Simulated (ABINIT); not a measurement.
Crystal: Mo2C.

```
Mo C
1.0
     3.05605    0.00000    0.00000
    -1.52802    2.64662    0.00000
     0.00000    0.00000    4.63896
Mo C
2 1
Cartesian
  1.5280 0.8822 3.4803
  0.0000 1.7644 1.1587
  0.0000 0.0000 2.3195
```

The cell comes from a database or a generator and needn't be the stable form of this composition.

```yaml
Program: ABINIT 10.8.3 (patched build)
Task: relaxation of cell and atoms
Functional: PBEsol
Potentials_or_basis: PseudoDojo NC SR PBEsol v0.4.1 standard
Cutoff: 1116 eV
k_mesh: 8 × 8 × 4
Occupations: fermi-dirac, width 0.05 eV
Spin: no spin polarisation
```

At the start: pressure -5.3 GPa; volume 12.51 Å³/atom.

Question: Where does the relaxation end?

Answer: Over 7 steps the energy falls by 3.8 meV/atom and the volume is 12.30 Å³/atom (-1.7 %); space group P-3m1 (No. 164, to 0.05 Å).

Step by step:
```csv
step,energy change (eV),largest force (eV/Å),pressure (GPa),volume (Å³)
1,0.0000,0.2114,-5.29,37.52
2,-0.0110,0.0239,-0.09,36.92
3,-0.0112,0.0190,0.03,36.90
4,-0.0114,0.0025,0.03,36.90
5,-0.0114,0.0026,0.01,36.90
6,-0.0114,0.0016,0.00,36.90
7,-0.0114,0.0004,0.00,36.90
```

Final structure:
```
Mo C
1.0
     3.04459    0.00000    0.00000
    -1.52230    2.63670    0.00000
     0.00000    0.00000    4.59669
Mo C
2 1
Direct
  0.66667 0.33333 0.74990
  0.33333 0.66667 0.25010
  0.00000 0.00000 0.50000
```

The PBEsol cell relaxation behind this (3 atoms in its input) took 2.5 min (wall time) on 4 MPI ranks of Arm Neoverse V2. Launch command: `mpirun --bind-to none -np 4 abinit run.abi > log 2>&1`. The host was shared, so the time is rough.
